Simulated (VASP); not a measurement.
# BeTe (F-43m) in VASP: settings compared

The runs below take BeTe through band structure, density of states, with PBEsol+rVV10, BEEF-vdW, vdW-DF, HSE06, HSE03.

All numbers are computed with VASP 6.6.1; they aren't measurements. Logs are shortened: lines on timing, memory, paths and dates and some standing lists are left out, and cuts for length are marked.

## Step 1: The crystal as given

It takes space group F-43m (No. 216, cubic). The conventional cell has a = 5.540 Å, b = 5.540 Å, c = 5.540 Å, α = 90.00°, β = 90.00°, γ = 90.00°. Around Te (site symmetry -43m) lie 4 Be at 2.40 Å. Be (site symmetry -43m) is surrounded by 4 Te at 2.40 Å.

## Step 2: Band structure, PBEsol+rVV10

The input, INCAR:

```
SYSTEM = BeTe
PREC = Accurate
ENCUT = 520
EDIFF = 1E-6
ISMEAR = -5
SIGMA = 0.2
LREAL = .False.
LASPH = .True.
NELM = 100
ALGO = Normal
ISIF = 2
LWAVE = .False.
LCHARG = .False.
GGA = PS
LUSE_VDW = .True.
IVDW_NL = 2
BPARAM = 20.0
CPARAM = 0.0093
NBANDS = 26
AMIX = 0.2
BMIX = 1E-4
AMIX_MAG = 0.8
BMIX_MAG = 1E-4
```

The input, BeTe.cif:

```cif
data_BeTe
_cell_length_a 5.54000000
_cell_length_b 5.54000000
_cell_length_c 5.54000000
_cell_angle_alpha 90.00000000
_cell_angle_beta 90.00000000
_cell_angle_gamma 90.00000000
_space_group_name_H-M_alt 'F-43m'
_space_group_name_Hall 'F -4 2 3'
_space_group_IT_number 216
loop_
_space_group_symop_operation_xyz
'x,y,z'
'y,-x,-z'
'-x,-y,z'
'-y,x,-z'
'x,-y,-z'
'y,x,z'
'-x,y,-z'
'-y,-x,z'
'z,x,y'
'-z,y,-x'
'z,-x,-y'
'-z,-y,x'
'-z,x,-y'
'z,y,x'
'-z,-x,y'
'z,-y,-x'
'y,z,x'
'-x,-z,y'
'-y,z,-x'
'x,-z,-y'
'-y,-z,x'
'x,z,y'
'y,-z,-x'
'-x,z,-y'
'x,y+1/2,z+1/2'
'y,-x+1/2,-z+1/2'
'-x,-y+1/2,z+1/2'
'-y,x+1/2,-z+1/2'
'x,-y+1/2,-z+1/2'
'y,x+1/2,z+1/2'
'-x,y+1/2,-z+1/2'
'-y,-x+1/2,z+1/2'
'z,x+1/2,y+1/2'
'-z,y+1/2,-x+1/2'
'z,-x+1/2,-y+1/2'
'-z,-y+1/2,x+1/2'
'-z,x+1/2,-y+1/2'
'z,y+1/2,x+1/2'
'-z,-x+1/2,y+1/2'
'z,-y+1/2,-x+1/2'
'y,z+1/2,x+1/2'
'-x,-z+1/2,y+1/2'
'-y,z+1/2,-x+1/2'
'x,-z+1/2,-y+1/2'
'-y,-z+1/2,x+1/2'
'x,z+1/2,y+1/2'
'y,-z+1/2,-x+1/2'
'-x,z+1/2,-y+1/2'
'x+1/2,y,z+1/2'
'y+1/2,-x,-z+1/2'
'-x+1/2,-y,z+1/2'
'-y+1/2,x,-z+1/2'
'x+1/2,-y,-z+1/2'
'y+1/2,x,z+1/2'
'-x+1/2,y,-z+1/2'
'-y+1/2,-x,z+1/2'
'z+1/2,x,y+1/2'
'-z+1/2,y,-x+1/2'
'z+1/2,-x,-y+1/2'
'-z+1/2,-y,x+1/2'
'-z+1/2,x,-y+1/2'
'z+1/2,y,x+1/2'
'-z+1/2,-x,y+1/2'
'z+1/2,-y,-x+1/2'
'y+1/2,z,x+1/2'
'-x+1/2,-z,y+1/2'
'-y+1/2,z,-x+1/2'
'x+1/2,-z,-y+1/2'
'-y+1/2,-z,x+1/2'
'x+1/2,z,y+1/2'
'y+1/2,-z,-x+1/2'
'-x+1/2,z,-y+1/2'
'x+1/2,y+1/2,z'
'y+1/2,-x+1/2,-z'
'-x+1/2,-y+1/2,z'
'-y+1/2,x+1/2,-z'
'x+1/2,-y+1/2,-z'
'y+1/2,x+1/2,z'
'-x+1/2,y+1/2,-z'
'-y+1/2,-x+1/2,z'
'z+1/2,x+1/2,y'
'-z+1/2,y+1/2,-x'
'z+1/2,-x+1/2,-y'
'-z+1/2,-y+1/2,x'
'-z+1/2,x+1/2,-y'
'z+1/2,y+1/2,x'
'-z+1/2,-x+1/2,y'
'z+1/2,-y+1/2,-x'
'y+1/2,z+1/2,x'
'-x+1/2,-z+1/2,y'
'-y+1/2,z+1/2,-x'
'x+1/2,-z+1/2,-y'
'-y+1/2,-z+1/2,x'
'x+1/2,z+1/2,y'
'y+1/2,-z+1/2,-x'
'-x+1/2,z+1/2,-y'
loop_
_atom_site_label
_atom_site_type_symbol
_atom_site_symmetry_multiplicity
_atom_site_Wyckoff_symbol
_atom_site_fract_x
_atom_site_fract_y
_atom_site_fract_z
_atom_site_occupancy
Te1 Te 4 c 0.2500000000 0.2500000000 0.2500000000 1
Be1 Be 4 a 0.0000000000 0.0000000000 0.0000000000 1
```

The input, KPOINTS:

```
Automatic mesh
0
Monkhorst
  5 5 5
  0 0 0
```

The input, POSCAR:

```
Te Be
 1.0000000000000000
     5.5400000000000000    0.0000000000000000    0.0000000000000000
     0.0000000000000000    5.5400000000000000    0.0000000000000000
     0.0000000000000000    0.0000000000000000    5.5400000000000000
 Te  Be 
   4   4
Cartesian
  1.3850000000000000  1.3850000000000000  1.3850000000000000
  1.3850000000000000  4.1550000000000002  4.1550000000000002
  4.1550000000000002  4.1550000000000002  1.3850000000000000
  4.1550000000000002  1.3850000000000000  4.1550000000000002
  0.0000000000000000  0.0000000000000000  0.0000000000000000
  0.0000000000000000  2.7700000000000000  2.7700000000000000
  2.7700000000000000  0.0000000000000000  2.7700000000000000
  2.7700000000000000  2.7700000000000000  0.0000000000000000
```

The input, KPOINTS_OPT:

```
path GXMGRX,MR
10
line-mode
reciprocal
 0.0000000000  0.0000000000  0.0000000000  G
 0.0000000000  0.5000000000  0.0000000000  X

 0.0000000000  0.5000000000  0.0000000000  X
 0.5000000000  0.5000000000  0.0000000000  M

 0.5000000000  0.5000000000  0.0000000000  M
 0.0000000000  0.0000000000  0.0000000000  G

 0.0000000000  0.0000000000  0.0000000000  G
 0.5000000000  0.5000000000  0.5000000000  R

 0.5000000000  0.5000000000  0.5000000000  R
 0.0000000000  0.5000000000  0.0000000000  X

 0.5000000000  0.5000000000  0.0000000000  M
 0.5000000000  0.5000000000  0.5000000000  R
```

Potentials or basis: VASP PAW PBE potentials, release 64 (Te, Be).

Started as:

```sh
$ ase convert -i cif -o vasp BeTe.cif POSCAR
$ cat potpaw_PBE.64/Te/POTCAR potpaw_PBE.64/Be/POTCAR > POTCAR
$ mpirun -np 1 vasp_std > vasp.out
```

OUTCAR:

```text
SYSTEM = BeTe
   PREC = Accurate
   ENCUT = 520
   EDIFF = 1E-6
   ISMEAR = -5
   LREAL = .False.
   LASPH = .True.
   NELM = 100
   ISIF = 2
   GGA = PS
   IVDW_NL = 2
   BPARAM = 20.0
   AMIX = 0.2
   AMIX_MAG = 0.8

 ion  position               nearest neighbor table
   1  0.250  0.250  0.250-   5 2.40   6 2.40   7 2.40   8 2.40
   2  0.250  0.750  0.750-   5 2.40   6 2.40   7 2.40   8 2.40
   3  0.750  0.750  0.250-   5 2.40   6 2.40   7 2.40   8 2.40
   4  0.750  0.250  0.750-   5 2.40   6 2.40   7 2.40   8 2.40
   5  0.000  0.000  0.000-   1 2.40   2 2.40   3 2.40   4 2.40
   6  0.000  0.500  0.500-   1 2.40   2 2.40   3 2.40   4 2.40
   7  0.500  0.000  0.500-   1 2.40   2 2.40   3 2.40   4 2.40
   8  0.500  0.500  0.000-   1 2.40   2 2.40   3 2.40   4 2.40

  LATTYP: Found a simple cubic cell.
 ALAT       =     5.5400000000

  Lattice vectors:

 A1 = (   5.5400000000,   0.0000000000,   0.0000000000)
 A2 = (   0.0000000000,   5.5400000000,   0.0000000000)
 A3 = (   0.0000000000,   0.0000000000,   5.5400000000)

Analysis of symmetry for initial positions (statically):
=====================================================================
 Subroutine PRICEL returns following result:

  LATTYP: Found a face centered cubic cell.
 ALAT       =     5.5400000000

  Lattice vectors:

 A1 = (   2.7700000000,  -2.7700000000,   0.0000000000)
 A2 = (   2.7700000000,   0.0000000000,   2.7700000000)
 A3 = (   0.0000000000,  -2.7700000000,   2.7700000000)

   4 primitive cells build up your supercell.

 Routine SETGRP: Setting up the symmetry group for a
 simple cubic supercell.

 Subroutine GETGRP returns: Found 24 space group operations
 (whereof 24 operations were pure point group operations)
 out of a pool of 48 trial point group operations.

The static configuration has the point symmetry T_d .

Analysis of symmetry for dynamics (positions and initial velocities):
=====================================================================
 Subroutine PRICEL returns following result:

  LATTYP: Found a face centered cubic cell.
 ALAT       =     5.5400000000

  Lattice vectors:

 A1 = (   2.7700000000,  -2.7700000000,   0.0000000000)
 A2 = (   2.7700000000,   0.0000000000,   2.7700000000)
 A3 = (   0.0000000000,  -2.7700000000,   2.7700000000)

   4 primitive cells build up your supercell.

 Routine SETGRP: Setting up the symmetry group for a
 simple cubic supercell.

 Subroutine GETGRP returns: Found 24 space group operations
 (whereof 24 operations were pure point group operations)
 out of a pool of 48 trial point group operations.

The dynamic configuration has the point symmetry T_d .

 Subroutine INISYM returns: Found 24 space group operations
 (whereof 24 operations are pure point group operations),
 and found     4 'primitive' translations

----------------------------------------------------------------------------------------

                                     Primitive cell

  volume of cell :      42.5079

[... 49 lines left out ...]
  0.400000  0.000000  0.000000      6.000000
  0.200000  0.200000  0.000000     12.000000
  0.400000  0.200000  0.000000     24.000000
  0.400000  0.400000  0.000000     12.000000
  0.200000  0.200000  0.200000      8.000000
  0.400000  0.200000  0.200000     24.000000
  0.400000  0.400000  0.200000     24.000000
  0.400000  0.400000  0.400000      8.000000
   k-points           NKPTS =     10   k-points in BZ     NKDIM =     10   number of bands    NBANDS=     26
   number of dos      NEDOS =    301   number of ions     NIONS =      8
   total plane-waves  NPLWV =  74088
   dimension x,y,z NGX =    42 NGY =   42 NGZ =   42
   dimension x,y,z NGXF=    84 NGYF=   84 NGZF=   84
   ions per type =               4   4
   NGX,Y,Z   is equivalent  to a cutoff of  12.60, 12.60, 12.60 a.u.
   NGXF,Y,Z  is equivalent  to a cutoff of  25.21, 25.21, 25.21 a.u.
 SYSTEM =  BeTe
   PREC   = accura    normal or accurate (medium, high low for compatibility)
   ISTART =      0    job   : 0-new  1-cont  2-samecut
   ICHARG =      2    charge: 1-file 2-atom 10-const
   ISPIN  =      1    spin polarized calculation?
   LNONCOLLINEAR =      F non collinear calculations
   LSORBIT =      F    spin-orbit coupling
   LASPH  =      T    aspherical Exc in radial PAW
   ENCUT  =  520.0 eV  38.22 Ry    6.18 a.u.  10.30 10.30 10.30*2*pi/ulx,y,z
   NELM   =    100;   NELMIN=  2; NELMDL= -5     # of ELM steps
   EDIFF  = 0.1E-05   stopping-criterion for ELM
   LREAL  =      F    real-space projection
   EDIFFG = 0.1E-04   stopping-criterion for IOM
   NSW    =      0    number of steps for IOM
   IBRION =     -1    ionic relax: 0-MD 1-quasi-New 2-CG
   NFREE  =      0    steps in history (QN), initial steepest desc. (CG)
   ISIF   =      2    stress and relaxation
   ISYM   =      2    0-nonsym 1-usesym 2-fastsym
   POTIM  = 0.5000    time-step for ionic-motion
   TEBEG  =    0.0;   TEEND  =   0.0 temperature during run
   PSTRESS=    0.0 pullay stress
   NELECT =      32.0000    total number of electrons
   NUPDOWN=      -1.0000    fix difference up-down
   EMIN   =  10.00;   EMAX   =-10.00  energy-range for DOS
   EFERMI =   0.00;   METHOD = LEGACY
   ISMEAR =    -5;   SIGMA  =   0.20  broadening in eV -4-tet -1-fermi 0-gaus
   EFERMI_NEDOS =   21; number of points for ismear=-14 and -15
   IALGO  =     38    algorithm
   IMIX   =      4    mixing-type and parameters
     AMIX     =   0.20;   BMIX     =  0.00
     AMIX_MAG =   0.80;   BMIX_MAG =  0.00
  volume/ion in A,a.u.               =      21.25       143.43
  Fermi-wavevector in a.u.,A,eV,Ry     =   0.938170  1.772885 11.975354  0.880164
  Thomas-Fermi vector in A             =   2.065355
   LORBIT       =      0    0 simple, 1 ext, 2 COOP (PROOUT), +10 PAW based schemes
   GGA     = PS    functional components
   LHFCALC =     F    Hartree Fock is set to
   AEXX    =    0.0000 exact exchange contribution
   IVDW_NL    =     2    kernel type
   BPARAM     =20.0000
   IVDW    =     0    specifies the selected vdW correction
   LEPSILON=     F    determine dielectric tensor
   LRPA    =     F    only Hartree local field effects (RPA)
 non-spin polarized calculation
 Fermi weights with tetrahedron method with Bloechl corrections
  energy-cutoff  :      520.00
  volume of cell :      170.03
 maximum number of plane-waves:      4625
 NGX is ok and might be reduce to    42
   NGX = 21   NGY = 21   NGZ = 21

 number of electron      31.9999997 magnetization

 Free energy of the ion-electron system (eV)
  ---------------------------------------------------
  ext. energy  EPLUGINS =         0.00000000
  ---------------------------------------------------
  free energy    TOTEN  =       -32.49731331 eV

  energy without entropy =      -32.49731331  energy(sigma->0) =      -32.49731331

 E-fermi :   5.6036     XC(G=0):  -9.4173

 val. band max:        5.5690662983   @ k =   0.0000   0.0000   0.0000
 cond. band min:       7.2719264449   @ k =   0.0000   0.0000   0.0000
 fundamental gap:      1.7028601466
 Fermi energy:         5.6036442877

 k-point     1 :       0.0000    0.0000    0.0000
  band No.  band energies     occupation
      1      -7.1046      2.00000
      2      -5.0818      2.00000
      3      -5.0818      2.00000
      4      -5.0818      2.00000
      5       0.1619      2.00000
      6       0.1619      2.00000
[... 279 lines left out ...]
     25      10.1259      0.00000
     26      10.5531      0.00000

------------------------ aborting loop because EDIFF is reached ----------------------------------------

  FORCE on cell =-STRESS in cart. coord.  units (eV):
  Direction    XX          YY          ZZ          XY          YZ          ZX
  --------------------------------------------------------------------------------------
  -------------------------------------------------------------------------------------
  Total        2.4215581      2.4215581      2.4215581      0.0000000     -0.0000000      0.0000000
  in kB       22.8179268     22.8179268     22.8179268      0.0000000     -0.0000000      0.0000000
  external PRESSURE =      22.8179268 kB  Pullay stress =       0.0000000 kB

 VOLUME and BASIS-vectors are now :
 -----------------------------------------------------------------------------
  energy-cutoff  :      520.00
  volume of cell :      170.03
      direct lattice vectors                 reciprocal lattice vectors
     5.540000000  0.000000000  0.000000000     0.180505415  0.000000000  0.000000000
     0.000000000  5.540000000  0.000000000     0.000000000  0.180505415  0.000000000
     0.000000000  0.000000000  5.540000000     0.000000000  0.000000000  0.180505415

 POSITION                                       TOTAL-FORCE (eV/Angst)
 -----------------------------------------------------------------------------------
      1.38500      1.38500      1.38500        -0.000000     -0.000000     -0.000000
      1.38500      4.15500      4.15500         0.000000     -0.000000      0.000000
      4.15500      4.15500      1.38500        -0.000000      0.000000     -0.000000
      4.15500      1.38500      4.15500        -0.000000      0.000000      0.000000
      0.00000      0.00000      0.00000         0.000000      0.000000     -0.000000
      0.00000      2.77000      2.77000         0.000000     -0.000000      0.000000
      2.77000      0.00000      2.77000         0.000000      0.000000     -0.000000
      2.77000      2.77000      0.00000        -0.000000     -0.000000      0.000000
 -----------------------------------------------------------------------------------
    total drift:                               -0.000000     -0.000000     -0.000000

  FREE ENERGIE OF THE ION-ELECTRON SYSTEM (eV)
  ---------------------------------------------------
  free  energy   TOTEN  =       -32.4973133053 eV

  energy  without entropy=      -32.4973133053  energy(sigma->0) =      -32.49731331
```

It took 2.6 min on 1 thread of AMD EPYC 9R14 (Zen 4), shared host; peak memory 0.5 GiB.

Results:

| Quantity | Value |
| --- | --- |
| Free energy | -32.4973 eV |
| Pressure | 2.3 GPa |
| Band gap along the path | 1.70 eV |

Levels at the corners of the path, in eV from the valence-band top:
```tsv
point	band 12	band 13	band 14	band 15	band 16	band 17	band 18	band 19	band 20	band 21
Γ	-2.85	-2.85	0.00	0.00	0.00	1.70	1.70	1.70	2.52	2.52
X	-3.02	-1.83	-1.83	-1.83	-1.83	2.45	2.45	4.31	4.31	5.17
X	-3.02	-1.83	-1.83	-1.83	-1.83	2.45	2.45	4.31	4.31	5.17
M	-3.42	-1.31	-1.31	-1.31	-1.31	3.69	3.69	3.69	3.69	5.56
M	-3.42	-1.31	-1.31	-1.31	-1.31	3.69	3.69	3.69	3.69	5.56
Γ	-2.85	-2.85	0.00	0.00	0.00	1.70	1.70	1.70	2.52	2.52
Γ	-2.85	-2.85	0.00	0.00	0.00	1.70	1.70	1.70	2.52	2.52
R	-1.22	-1.22	-1.22	-1.22	-1.22	3.16	3.16	3.16	3.16	4.52
R	-1.22	-1.22	-1.22	-1.22	-1.22	3.16	3.16	3.16	3.16	4.52
X	-3.02	-1.83	-1.83	-1.83	-1.83	2.45	2.45	4.31	4.31	5.17
M	-3.42	-1.31	-1.31	-1.31	-1.31	3.69	3.69	3.69	3.69	5.56
R	-1.22	-1.22	-1.22	-1.22	-1.22	3.16	3.16	3.16	3.16	4.52
```

Caveat: the PAW data sets were made with another functional, which shifts forces and pressure a little; spin-orbit coupling is left out, which moves the levels of the heavy elements.

## Step 3: Density of states, BEEF-vdW (atoms moved at random, drawn with an rms of 0.05 Å)

The input, POSCAR:

```
BeTe
3.9174
    0.000000000000      0.707101649053      0.707101649053
    0.707101649053      0.000000000000      0.707101649053
    0.707101649053      0.707101649053      0.000000000000
Te Be
1 1
Direct
    0.7393200000      0.7548650000      0.7515760000
   -0.0042040000      0.0035930000      0.0006130000
```

The input, INCAR.step1:

```
PREC = Accurate
ENCUT = 520
EDIFF = 1E-7
ISMEAR = 0
SIGMA = 0.05
LREAL = F
LASPH = T
NELM = 80
ALGO = Fast
ISIF = 2
LWAVE = F
LCHARG = T
GGA = BF
LUSE_VDW = T
ZAB_VDW = -1.8867
```

The input, KPOINTS.step1:

```
regular mesh
0
Gamma
  8 8 8
```

The input, INCAR.step2:

```
PREC = Accurate
ENCUT = 520
EDIFF = 1E-7
ISMEAR = -5
SIGMA = 0.05
LREAL = F
LASPH = T
NELM = 80
ALGO = Fast
ISIF = 2
LWAVE = F
LCHARG = F
GGA = BF
LUSE_VDW = T
ZAB_VDW = -1.8867
LORBIT = 10
NEDOS = 2001
ICHARG = 11
```

The input, KPOINTS.step2:

```
regular mesh
0
Gamma
  12 12 12
```

Potentials or basis: VASP PAW PBE potentials, release 64 (Te, Be).

Started as:

```sh
$ cat potpaw_PBE.64/Te/POTCAR potpaw_PBE.64/Be/POTCAR > POTCAR
$ cp INCAR.step1 INCAR
$ cp KPOINTS.step1 KPOINTS
$ mpirun -np 1 vasp_std > vasp.out
$ cp INCAR.step2 INCAR
$ cp KPOINTS.step2 KPOINTS
$ mpirun -np 1 vasp_std > vasp.out
```

Wall time 2.6 min (1 thread of AMD EPYC 9R14 (Zen 4), shared host); peak memory 0.62 GiB.

The run converged. Its results:

```
Valence electrons inside the program's atomic spheres : Te 3.54; Be 0.99
```

Levels at points of the mesh, in eV from the valence-band top:
```tsv
k point	band 2	band 3	band 4	band 5	band 6	band 7
(0.00, 0.00, 0.00)	-0.14	-0.04	0.00	3.53	3.56	3.62
(0.50, 0.00, 0.00)	-5.89	-1.27	-1.23	3.23	4.58	4.64
(0.00, 0.50, 0.00)	-5.85	-1.32	-1.21	3.21	4.50	4.66
(0.00, 0.00, 0.50)	-5.85	-1.32	-1.21	3.21	4.50	4.66
(0.50, 0.50, 0.50)	-5.84	-1.31	-1.22	3.20	4.50	4.63
(0.50, 0.50, 0.00)	-5.41	-2.87	-2.83	1.94	2.62	9.99
(0.00, 0.50, 0.50)	-5.41	-2.86	-2.84	1.94	2.61	10.01
(0.50, 0.00, 0.50)	-5.41	-2.87	-2.83	1.94	2.62	9.99
```

States per cell in windows of 1 eV (zero at the valence-band top; states under -8 eV left out):
| from (eV) | total | Te1_p | Be2_p | Te1_d | Be2_s | Te1_s | Be2_d |
| --- | --- | --- | --- | --- | --- | --- | --- |
| -8.0 | 0.00 | 0.00 | 0.00 | 0.00 | 0.00 | 0.00 | 0.00 |
| -7.0 | 0.00 | 0.00 | 0.00 | 0.00 | 0.00 | 0.00 | 0.00 |
| -6.0 | 0.78 | 0.22 | 0.03 | 0.00 | 0.11 | 0.01 | 0.00 |
| -5.0 | 0.88 | 0.26 | 0.03 | 0.00 | 0.12 | 0.03 | 0.00 |
| -4.0 | 1.17 | 0.40 | 0.11 | 0.01 | 0.05 | 0.02 | 0.00 |
| -3.0 | 1.59 | 0.60 | 0.19 | 0.01 | 0.03 | 0.01 | 0.00 |
| -2.0 | 1.27 | 0.54 | 0.16 | 0.01 | 0.01 | 0.01 | 0.00 |
| -1.0 | 0.32 | 0.15 | 0.04 | 0.00 | 0.00 | 0.00 | 0.00 |
| 0.0 | 0.00 | 0.00 | 0.00 | 0.00 | 0.00 | 0.00 | 0.00 |
| 1.0 | 0.00 | 0.00 | 0.00 | 0.00 | 0.00 | 0.00 | 0.00 |
| 2.0 | 0.39 | 0.01 | 0.05 | 0.04 | 0.02 | 0.02 | 0.00 |
| 3.0 | 1.58 | 0.06 | 0.23 | 0.16 | 0.13 | 0.08 | 0.00 |
| 4.0 | 1.65 | 0.15 | 0.27 | 0.17 | 0.10 | 0.05 | 0.00 |
| 5.0 | 1.36 | 0.15 | 0.24 | 0.14 | 0.07 | 0.04 | 0.00 |
| 6.0 | 1.25 | 0.15 | 0.24 | 0.13 | 0.07 | 0.03 | 0.00 |
| 7.0 | 1.18 | 0.17 | 0.24 | 0.13 | 0.05 | 0.02 | 0.00 |

Caveat: the PAW data sets were made with another functional, which shifts forces and pressure a little.

[end of part 1 of 2]
